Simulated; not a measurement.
Input, command and steps of a relaxation.

```yaml
crystal:
  lattice:
    - [3.4850415953, -2.1648927178, 0.1887708423]
    - [3.3551057916, 1.9237498234, 0.0790106647]
    - [-0.1274811479, -0.2740396411, 10.3487232491]
  atoms:
    - { symbol: "Y", position: [0.2124714871, 0.1446652327, 0.1329326813] }
    - { symbol: "Y", position: [0.7875285129, 0.8553347673, 0.8670673187] }
    - { symbol: C, position: [0.6559314957, 0.4230628434, 0.0308360955] }
    - { symbol: C, position: [0.3440685043, 0.5769371566, -0.0308360955] }
    - { symbol: I, position: [0.1500762013, 0.1710590991, 0.6654279985] }
    - { symbol: I, position: [0.8499237987, 0.8289409009, 0.3345720015] }
basis:
  ecutwfc: 420
kpoints:
  mp_grid: { grid: [8, 10, 4] }
hamiltonian:
  xc: pbe
  dispersion: d3bj
scf:
  occupations: { method: gaussian, width: 0.1 }
output:
  forces: true
  stress: true
  eigenvalues: true
relax:
  adjacent_minimum: "off"
  f_tol: 0.04
  max_steps: 70
  cell: { stress_tol: 0.2 }
```

```bash
dft run input.yaml --threads 2 --pin off --max-ram 5120MiB --backend cpu --events-out ev --progress --plain --runs-dir out
```

Theory: DFT PBE+D3(BJ), scalar-relativistic, plane waves, PAW.

Of 3 frames 3 are shown, positions in Å and forces in eV/Å; the SCF threshold varies from step to step. Steps run on the plane waves of an earlier cell, with a Pulay correction in the pressure. The basis is chosen afresh for the last frame, the zero of the energies, and can be on the way; energy and pressure step there, also at an unchanged geometry.

```xyz
6
Lattice="3.4850 -2.1649 0.1888 3.3551 1.9238 0.0790 -0.1275 -0.2740 10.3487" Properties=species:S:1:pos:R:3:forces:R:3 pbc="T T T" step=1 free_energy_over_end_meV_per_atom=0.24 pressure_GPa=-0.08
Y     1.2089   -0.2181    1.4272    0.0400   -0.0190   -0.0060
Y     5.5038   -0.2971    9.1893   -0.0400    0.0190    0.0060
C     3.7014   -0.6146    0.4764   -0.0920    0.0880   -0.0250
C     3.1387    0.3735   -0.2086    0.0920   -0.0880    0.0250
I     1.0121   -0.1782    6.9282    0.0040    0.0090   -0.0210
I     5.7006   -0.3370    3.6883   -0.0040   -0.0090    0.0210
6
Lattice="3.4739 -2.1564 0.1983 3.3443 1.9159 0.0825 -0.1082 -0.2875 10.3562" Properties=species:S:1:pos:R:3:forces:R:3 pbc="T T T" step=2 free_energy_over_end_meV_per_atom=-0.07 pressure_GPa=0.01
Y     1.2124   -0.2216    1.4368   -0.0060    0.0160    0.0240
Y     5.4975   -0.3064    9.2001    0.0060   -0.0160   -0.0240
C     3.6835   -0.6127    0.4898   -0.0100    0.0270    0.0190
C     3.1347    0.3721   -0.2091    0.0100   -0.0270   -0.0190
I     1.0246   -0.1855    6.9173    0.0000    0.0030    0.0400
I     5.6853   -0.3425    3.7196    0.0000   -0.0030   -0.0400
6
Lattice="3.4739 -2.1564 0.1983 3.3443 1.9159 0.0825 -0.1082 -0.2875 10.3562" Properties=species:S:1:pos:R:3:forces:R:3 pbc="T T T" step=3 free_energy_over_end_meV_per_atom=0.00 pressure_GPa=0.01
Y     1.2124   -0.2216    1.4368   -0.0060    0.0160    0.0240
Y     5.4975   -0.3064    9.2001    0.0060   -0.0160   -0.0240
C     3.6835   -0.6127    0.4898   -0.0100    0.0260    0.0190
C     3.1347    0.3721   -0.2091    0.0100   -0.0260   -0.0190
I     1.0246   -0.1855    6.9173    0.0000    0.0030    0.0400
I     5.6853   -0.3425    3.7196    0.0000   -0.0030   -0.0400
```

Time: 100 s on 2 threads of Arm Neoverse V1, on a shared host, peak memory 0.89 GiB.